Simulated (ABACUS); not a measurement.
# NdN (Fm-3m) in ABACUS: a series of runs

One crystal, NdN, is run at these levels: PBE; tasks: single point, relaxation of cell and atoms.

Everything below comes from runs of ABACUS 3.10.1. Logs are shortened: lines on timing, memory, paths and dates and some standing lists are left out, and cuts for length are marked.

### Step 1. The crystal as given

It takes space group Fm-3m (No. 225, cubic). The conventional cell has a = 5.132 Å, b = 5.132 Å, c = 5.132 Å, α = 90.00°, β = 90.00°, γ = 90.00°. Nd (site symmetry m-3m) is surrounded by 6 N at 2.57 Å. Around N (site symmetry m-3m) lie 6 Nd at 2.57 Å.

### Step 2. Single point, PBE

File INPUT:

```
INPUT_PARAMETERS
suffix              NdN
calculation         scf
basis_type          pw
pseudo_dir          ./
symmetry            1
dft_functional      pbe
ecutwfc             84
pseudo_rcut         10
nspin               1
nbands              18
ks_solver           dav
smearing_method     fd
smearing_sigma      0.00367493
scf_thr             1e-08
scf_nmax            100
mixing_type         broyden
mixing_beta         0.7
cal_force           1
cal_stress          1
out_chg             1
kpar                4
```

File STRU:

```
ATOMIC_SPECIES
Nd 144.2420 Nd.upf
N 14.0070 N.upf

LATTICE_CONSTANT
6.8575742233

LATTICE_VECTORS
0.0000000000 0.7071067812 0.7071067812
0.7071067812 0.0000000000 0.7071067812
0.7071067812 0.7071067812 0.0000000000

ATOMIC_POSITIONS
Cartesian

Nd
0.0
1
0.7071067812 0.7071067812 0.7071067812 1 1 1

N
0.0
1
0.0000000000 0.0000000000 0.0000000000 1 1 1
```

File KPT:

```
K_POINTS
0
Gamma
7 7 7 0 0 0
```

Potentials or basis: PseudoDojo NC SR 0.4.1 PBE standard, lanthanides 3+ (f in core), plane waves.

Launch:

```bash
$ OMP_NUM_THREADS=1 mpirun -np 4 abacus > log
```

running log:

```text
ABACUS v3.10.1

               Atomic-orbital Based Ab-initio Computation at UStc

 ------------------------------------------------------------------------------------

 READING GENERAL INFORMATION
                           global_out_dir = OUT.NdN/
                           global_in_card = INPUT
                               pseudo_dir = ./
                              orbital_dir =
                                    DSIZE = 4
                                    GSIZE = 1

 READING UNITCELL INFORMATION
                                    ntype = 2
                  lattice constant (Bohr) = 6.85757
              lattice constant (Angstrom) = 3.62887

 READING ATOM TYPE 1
                               atom label = Nd
                      L=0, number of zeta = 1
                      L=1, number of zeta = 1
                      L=2, number of zeta = 1
             number of atom for this type = 1

 READING ATOM TYPE 2
                               atom label = N
                      L=0, number of zeta = 1
                      L=1, number of zeta = 1
                      L=2, number of zeta = 1
             number of atom for this type = 1

                        TOTAL ATOM NUMBER = 2
CARTESIAN COORDINATES ( UNIT =       6.857574223300 Bohr ).
    atom                   x                   y                   z     mag                  vx                  vy                  vz
tauc_Nd1            0.7071067812        0.7071067812        0.7071067812  0.0000        0.0000000000        0.0000000000        0.0000000000
tauc_N1            0.0000000000        0.0000000000        0.0000000000  0.0000        0.0000000000        0.0000000000        0.0000000000

                          Volume (Bohr^3) = 228.032
                             Volume (A^3) = 33.7909

 Lattice vectors: (Cartesian coordinate: in unit of a_0)
                   +0           +0.707107           +0.707107
            +0.707107                  +0           +0.707107
            +0.707107           +0.707107                  +0
 Reciprocal vectors: (Cartesian coordinate: in unit of 2 pi/a_0)
            -0.707107           +0.707107           +0.707107
            +0.707107           -0.707107           +0.707107
            +0.707107           +0.707107           -0.707107
 The esolver type has been set to : ksdft_pw

                PAO radial cut off (Bohr) = 10

 Read in pseudopotential file is Nd.upf
                     pseudopotential type = NC
          exchange-correlation functional = PBE
                 nonlocal core correction = 1
                        valence electrons = 11
                                     lmax = 3
                           number of zeta = 4
                     number of projectors = 7
                           L of projector = 0
                           L of projector = 0
                           L of projector = 1
                           L of projector = 1
                           L of projector = 2
                           L of projector = 2
                           L of projector = 3
                PAO radial cut off (Bohr) = 10

 Read in pseudopotential file is N.upf
                     pseudopotential type = NC
          exchange-correlation functional = PBE
                 nonlocal core correction = 1
                        valence electrons = 5
                                     lmax = 1
                           number of zeta = 2
                     number of projectors = 4
                           L of projector = 0
                           L of projector = 0
                           L of projector = 1
                           L of projector = 1
     initial pseudo atomic orbital number = 14

 SETUP THE ELECTRONS NUMBER
            electron number of element Nd = 11
      total electron number of element Nd = 11
             electron number of element N = 5
       total electron number of element N = 5
            AUTOSET number of electrons:  = 16
                           occupied bands = 8
                                   NBANDS = 18
                                   NLOCAL = 18

%%%%%%%%%%%%%%%%%%%%%%%%%%%%%%%%%%%%%%%%%%%%%%%%%%%%%%%%%%%%%%%%%%%%%%%%%%%%%%%%%%%%%%%%%%%%%%%%%%%%%%%%%%
 Warning: the number of valence electrons in pseudopotential > 6 for Nd: [Xe] 4f4 6s2
 Pseudopotentials with additional electrons can yield (more) accurate outcomes, but may be less efficient.
 If you're confident that your chosen pseudopotential is appropriate, you can safely ignore this warning.
%%%%%%%%%%%%%%%%%%%%%%%%%%%%%%%%%%%%%%%%%%%%%%%%%%%%%%%%%%%%%%%%%%%%%%%%%%%%%%%%%%%%%%%%%%%%%%%%%%%%%%%%%%

 SETUP THE PLANE WAVE BASIS
 energy cutoff for charge/potential (unit:Ry) = 336
            fft grid for charge/potential = [ 45, 45, 45 ]
                        fft grid division = [ 1, 1, 1 ]
        big fft grid for charge/potential = [ 45, 45, 45 ]
                                     nbxx = 91125
                                     nrxx = 91125

 SETUP PLANE WAVES FOR CHARGE/POTENTIAL
                    number of plane waves = 23589
                         number of sticks = 1075

 PARALLEL PW FOR CHARGE/POTENTIAL
     PROC   COLUMNS(POT)             PW
        1           1075          23589
 --------------- sum -------------------
        1           1075          23589
                            number of |g| = 269
                                  max |g| = 400
                                  min |g| = 0

----------- Double Check Mixing Parameters Begin ------------
mixing_type: broyden
mixing_beta: 0.7
mixing_gg0: 1
mixing_gg0_min: 0.1
mixing_ndim: 8
----------- Double Check Mixing Parameters End ------------

 LATTICE VECTORS: (CARTESIAN COORDINATE: IN UNIT OF A0)
                   +0           +0.707107           +0.707107
            +0.707107                  +0           +0.707107
            +0.707107           +0.707107                  +0
                       right hand lattice = 1
                                   NORM_A = 1
                                   NORM_B = 1
                                   NORM_C = 1
                           ALPHA (DEGREE) = 60
                           BETA  (DEGREE) = 60
                           GAMMA (DEGREE) = 60

 The lattice vectors have been changed (STRU_SIMPLE.cif)

(for optimal symmetric configuration:)
                             BRAVAIS TYPE = 3
                     BRAVAIS LATTICE NAME = 03. Cubic F (face-centered)
                                    ibrav = 3
                                    IBRAV = 3
                                  BRAVAIS = FACE CENTERED CUBIC
                       LATTICE CONSTANT A = 1.41421
Original cell was already a primitive cell.
                        ROTATION MATRICES = 48
              PURE POINT GROUP OPERATIONS = 48
                   SPACE GROUP OPERATIONS = 48
                              POINT GROUP = O_h
               POINT GROUP IN SPACE GROUP = O_h

 SETUP K-POINTS
                                    nspin = 1
                   Input type of k points = Monkhorst-Pack(Gamma)
                                   nkstot = 343
                       right hand lattice = 1
(for reciprocal lattice: )
                             BRAVAIS TYPE = 2
                     BRAVAIS LATTICE NAME = 02. Cubic I (body-centered)
                                    ibrav = 2
                       right hand lattice = 1
(for k-lattice: )
                             BRAVAIS TYPE = 2
                     BRAVAIS LATTICE NAME = 02. Cubic I (body-centered)
                                    ibrav = 2
                       right hand lattice = 1
                        ROTATION MATRICES = 48
                               nkstot_ibz = 20
K-POINTS REDUCTION ACCORDING TO SYMMETRY
     IBZ    DIRECT_X    DIRECT_Y    DIRECT_Z  WEIGHT  ibz2bz
       1  0.00000000  0.00000000  0.00000000  0.0029       0
       2  0.14285714  0.14285714  0.14285714  0.0233       1
       3  0.28571429  0.28571429  0.28571429  0.0233       2
       4  0.42857143  0.42857143  0.42857143  0.0233       3
       5  0.14285714  0.14285714  0.00000000  0.0175       8
       6  0.28571429  0.14285714  0.28571429  0.0700       9
[... 12 lines left out ...]
      19 -0.42857143  0.42857143  0.14285714  0.0700      74
      20 -0.28571429  0.42857143  0.28571429  0.0700      75

                               nkstot now = 20
[... K-POINTS DIRECT COORDINATES: 20 rows ...]

           k-point number in this process = 5
       minimum distributed K point number = 5
[... stars of the k points ...]

[... K-POINTS CARTESIAN COORDINATES: 5 rows ...]

[... K-POINTS DIRECT COORDINATES: 5 rows ...]

 SETUP PLANE WAVES FOR WAVE FUNCTIONS
     energy cutoff for wavefunc (unit:Ry) = 84
              fft grid for wave functions = [ 45, 45, 45 ]
                    number of plane waves = 3479
                         number of sticks = 301

 PARALLEL PW FOR WAVE FUNCTIONS
     PROC   COLUMNS(POT)             PW
        1            301           3479
 --------------- sum -------------------
        1            301           3479

 SETUP NONLOCAL PSEUDOPOTENTIALS IN PLANE WAVE BASIS
 Nd non-local projectors:
 projector 1 L=0
 projector 2 L=0
 projector 3 L=1
 projector 4 L=1
 projector 5 L=2
 projector 6 L=2
 projector 7 L=3
 N non-local projectors:
 projector 1 L=0
 projector 2 L=0
 projector 3 L=1
 projector 4 L=1
      TOTAL NUMBER OF NONLOCAL PROJECTORS = 33

 Init Non-Local PseudoPotential table :
 Init Non-Local-Pseudopotential done.

                                     npwx = 2975

 Make real space PAO into reciprocal space.
       max mesh points in Pseudopotential = 1001
     dq(describe PAO in reciprocal space) = 0.01
                                    max q = 1104

 number of pseudo atomic orbitals for Nd is 4
WARNING: norm of atomic wavefunction # 3 of atomic type Nd is 0.999619, renormalized
WARNING: norm of atomic wavefunction # 4 of atomic type Nd is 0.998596, renormalized

 number of pseudo atomic orbitals for N is 2
WARNING: norm of atomic wavefunction # 2 of atomic type N is 0.999999, renormalized

 -------------------------------------------
 SELF-CONSISTENT
 -------------------------------------------
                                 init_chg = atomic

 PW ALGORITHM --------------- ION=   1  ELEC=   1--------------------------------

 Density error is 0.817996846817
                          Error Threshold = 0.01
----------------------------------------------------------
     Energy           Rydberg                 eV
----------------------------------------------------------
 E_KohnSham     -96.9991167275       -1319.7406884608
 E_Harris       -95.4993187121       -1299.3348896032
 E_Fermi        0.7963015091         10.8342378491
----------------------------------------------------------
[... 75 lines left out ...]
 Density error is 2.4021404656e-09
                          Error Threshold = 9.72014981877e-09
----------------------------------------------------------
     Energy           Rydberg                 eV
----------------------------------------------------------
 E_KohnSham     -97.3895530068       -1325.0528465660
 E_KS(sigma->0) -97.3894274904       -1325.0511388273
 E_Harris       -97.3896051849       -1325.0535564853
 E_band         -1.2292625360        -16.7249748270
 E_one_elec     -1.1076935570        -15.0709440126
 E_Hartree      9.9759081625         135.7291937354
 E_xc           -24.8743015452       -338.4322347850
 E_Ewald        -81.3832150343       -1107.2754460263
 E_entropy(-TS) -0.0002510329        -0.0034154775
 E_descf        0.0000000000         0.0000000000
 E_exx          0.0000000000         0.0000000000
 E_Fermi        0.8880426740         12.0824404337
----------------------------------------------------------

 charge density convergence is achieved
 final etot is -1325.0528466 eV
 EFERMI = 12.082440434 eV

 STATE ENERGY(eV) AND OCCUPATIONS    NSPIN == 1
 1/5 kpoint (Cartesian) = 0.0000 0.0000 0.0000 (2975 pws)
       1       -24.2847     0.00583090
       2       -4.88317     0.00583090
       3       -4.88317     0.00583090
       4       -4.88317     0.00583090
       5      -0.265632     0.00583090
       6        12.1387     0.00142837
[... 10 lines left out ...]
      17        35.0550        0.00000
      18        35.0550        0.00000
[... 64 lines left out ...]
       3       -4.97377      0.0349854
       4       -4.97377      0.0349854
       5       0.200617      0.0349854
       6        10.4834      0.0349854
[... 10 lines left out ...]
      17        32.0386        0.00000
      18        33.5049        0.00000

------------------------------------------------------------------------------------------
 TOTAL-FORCE (eV/Angstrom)
------------------------------------------------------------------------------------------
                       Nd1         0.0000000000         0.0000000000         0.0000000000
                        N1         0.0000000000         0.0000000000         0.0000000000
------------------------------------------------------------------------------------------

----------------------------------------------------------------
 TOTAL-STRESS (KBAR)
----------------------------------------------------------------
        18.0911661843         0.0000000000        -0.0000000000
         0.0000000000        18.0911661843        -0.0000000000
         0.0000000000        -0.0000000000        18.0911661843
----------------------------------------------------------------
 TOTAL-PRESSURE: 18.091166 KBAR

 --------------------------------------------
 !FINAL_ETOT_IS -1325.0528465660174788 eV
 --------------------------------------------
```

Run time: 3.9 s. Hardware: 4 MPI ranks of AMD EPYC 9R14 (Zen 4), shared host; peak memory 0.36 GiB.

What came out:

```yaml
Free_energy: -1325.0528 eV
Band_gap_on_the_k_mesh: none (metal or under the smearing width)
```

Levels at points of the mesh, in eV from the Fermi level:
```
           k point  band 6  band 7  band 8  band 9  band 10  band 11
(0.00, 0.00, 0.00)    0.06    0.06    0.06    2.74     2.74     2.74
```

Caveat: the local potential of these files has a noisy tail that shifts the pressure, which isn't listed; the 4f electrons are frozen in the core as for a trivalent ion, so they carry no moment and show no levels; the run has no spin polarisation.

### Step 3. Relaxation of cell and atoms, PBE

File INPUT:

```
INPUT_PARAMETERS
suffix              NdN
calculation         cell-relax
basis_type          pw
pseudo_dir          ./
latname             fcc
symmetry            1
dft_functional      pbe
ecutwfc             84
pseudo_rcut         10
nspin               1
nbands              12
ks_solver           dav
smearing_method     fd
smearing_sigma      0.00367493
scf_thr             1e-08
scf_nmax            100
mixing_type         broyden
mixing_beta         0.7
cal_force           1
cal_stress          1
relax_nmax          60
force_thr_ev        0.005
relax_method        cg
out_stru            1
stress_thr          0.2
kpar                4
```

File STRU:

```
ATOMIC_SPECIES
Nd 144.2420 Nd.upf
N 14.0070 N.upf

LATTICE_CONSTANT
9.6980744716

ATOMIC_POSITIONS
Direct

Nd
0.0
1
0.5000000000 0.5000000000 0.5000000000 1 1 1

N
0.0
1
0.0000000000 0.0000000000 0.0000000000 1 1 1
```

KPT is that of step 2.

Potentials or basis: PseudoDojo NC SR 0.4.1 PBE standard, lanthanides 3+ (f in core), plane waves.

Launch:

```bash
$ OMP_NUM_THREADS=1 mpirun -np 4 abacus > log
```

running log:

```text
ABACUS v3.10.1

               Atomic-orbital Based Ab-initio Computation at UStc

 ------------------------------------------------------------------------------------

 READING GENERAL INFORMATION
                           global_out_dir = OUT.NdN/
                           global_in_card = INPUT
                               pseudo_dir = ./
                              orbital_dir =
                                    DSIZE = 4
                                    GSIZE = 1

 READING UNITCELL INFORMATION
                                    ntype = 2
                  lattice constant (Bohr) = 9.69807
              lattice constant (Angstrom) = 5.132

 READING ATOM TYPE 1
                               atom label = Nd
                      L=0, number of zeta = 1
                      L=1, number of zeta = 1
                      L=2, number of zeta = 1
             number of atom for this type = 1

 READING ATOM TYPE 2
                               atom label = N
                      L=0, number of zeta = 1
                      L=1, number of zeta = 1
                      L=2, number of zeta = 1
             number of atom for this type = 1

                        TOTAL ATOM NUMBER = 2
DIRECT COORDINATES
    atom                   x                   y                   z     mag                  vx                  vy                  vz
taud_Nd1            0.5000000000        0.5000000000        0.5000000000  0.0000        0.0000000000        0.0000000000        0.0000000000
taud_N1            0.0000000000        0.0000000000        0.0000000000  0.0000        0.0000000000        0.0000000000        0.0000000000

                          Volume (Bohr^3) = 228.032
                             Volume (A^3) = 33.7909
[... 171 lines left out ...]
                    number of plane waves = 3479
                         number of sticks = 301

 PARALLEL PW FOR WAVE FUNCTIONS
     PROC   COLUMNS(POT)             PW
        1            301           3479
 --------------- sum -------------------
        1            301           3479

 SETUP NONLOCAL PSEUDOPOTENTIALS IN PLANE WAVE BASIS
 Nd non-local projectors:
 projector 1 L=0
 projector 2 L=0
 projector 3 L=1
 projector 4 L=1
 projector 5 L=2
 projector 6 L=2
 projector 7 L=3
 N non-local projectors:
 projector 1 L=0
 projector 2 L=0
 projector 3 L=1
 projector 4 L=1
      TOTAL NUMBER OF NONLOCAL PROJECTORS = 33

 Init Non-Local PseudoPotential table :
 Init Non-Local-Pseudopotential done.

                                     npwx = 2975

 Make real space PAO into reciprocal space.
       max mesh points in Pseudopotential = 1001
     dq(describe PAO in reciprocal space) = 0.01
                                    max q = 1841

 number of pseudo atomic orbitals for Nd is 4
WARNING: norm of atomic wavefunction # 3 of atomic type Nd is 0.999619, renormalized
WARNING: norm of atomic wavefunction # 4 of atomic type Nd is 0.998596, renormalized

 number of pseudo atomic orbitals for N is 2
WARNING: norm of atomic wavefunction # 2 of atomic type N is 0.999999, renormalized

 -------------------------------------------
 STEP OF RELAXATION : 1
 -------------------------------------------
                                 init_chg = atomic

 PW ALGORITHM --------------- ION=   1  ELEC=   1--------------------------------

 Density error is 0.802129628461
                          Error Threshold = 0.01
----------------------------------------------------------
     Energy           Rydberg                 eV
----------------------------------------------------------
 E_KohnSham     -97.0080441185       -1319.8621518471
 E_Harris       -95.5214154253       -1299.6355308085
 E_Fermi        0.8956894912         12.1864807186
----------------------------------------------------------
[... 563 lines left out ...]
 Largest gradient in stress is 0.079915 kbar.
 Threshold is 0.200000 kbar.

 Relaxation is converged!

 --------------------------------------------
 !FINAL_ETOT_IS -1325.0552940112527267 eV
 --------------------------------------------
```

Run time: 12 s. Hardware: 4 MPI ranks of AMD EPYC 9R14 (Zen 4), shared host; peak memory 0.36 GiB.

Results:

```yaml
Free_energy: -1325.0553 eV
Band_gap_on_the_k_mesh: none (metal or under the smearing width)
```

Levels at points of the mesh, in eV from the Fermi level:
```csv
k point,band 6,band 7,band 8,band 9,band 10,band 11
"(0.00, 0.00, 0.00)",0.05,0.05,0.05,2.72,2.72,2.72
```

Caveat: the local potential of these files has a noisy tail that shifts the pressure, which isn't listed; the 4f electrons are frozen in the core as for a trivalent ion, so they carry no moment and show no levels; the run has no spin polarisation.
